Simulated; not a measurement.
## Fe: the effect of functional

Crystal: Fe.

```
Fe
1.0
     0.02466    1.74032    1.76881
     1.76939    0.00758    1.78590
     1.79126    1.77927   -0.01429
Fe
1
Direct
  0.00000 0.00000 0.00000
```

This isn't the form of Fe at room conditions, which is bcc.

The cell isn't the ideal one: cell sheared at random, sigma 0.01, atoms nudged by 0.01 Å.

Alike in all runs:

- Program: an electronic-structure code
- Task: projected density of states
- Potentials or basis: built-in PAW
- k mesh: 7 × 7 × 7
- Occupations: fermi-dirac, width 0.05 eV
- Spin: collinear spin, ferromagnetic start
- Starting moments: [3.0] μB

Problem. One run gave: pressure 1.0 GPa; moment 1.28 μB. Which functional did it use?
A. RPBE
B. r2SCAN
C. LDA
D. revPBE
E. BLYP

Solution. E.

| functional | cutoff | pressure (GPa) | moment (μB) |
| --- | --- | --- | --- |
| LDA | 420 eV (not typed: the program's choice for these potentials) | -29.0 | 1.08 |
| PBEsol | 420 eV (not typed: the program's choice for these potentials) | -18.6 | 1.28 |
| RPBE | 420 eV (not typed: the program's choice for these potentials) | -2.8 | 1.29 |
| revPBE | 420 eV (not typed: the program's choice for these potentials) | -4.3 | 1.29 |
| BLYP | 420 eV (not typed: the program's choice for these potentials) | 1.0 | 1.28 |
| r2SCAN | 500 eV (not typed: the program's choice for these potentials) | 20.8 | 2.74 |

Caveats: all runs use coarse meshes; the PAW data sets come from PBE, with cores solved anew for the run's functional, which leaves a small shift of forces and pressure; the pressure on the cell as given is tens of GPa (some runs); the magnetic or orbital state may not be the lowest (some runs).

Runs at the PBE level aren't shown here.

Run times: 6 timed runs behind this needed 16 to 19 s of wall time each (median 18 s), on 2 threads of Arm Neoverse V1. Launch command: `dft run input.yaml --threads 2 --pin off --max-ram 5632MiB --backend cpu --events-out ev --progress --plain --runs-dir out`. The hosts were shared, and the program was a development build.
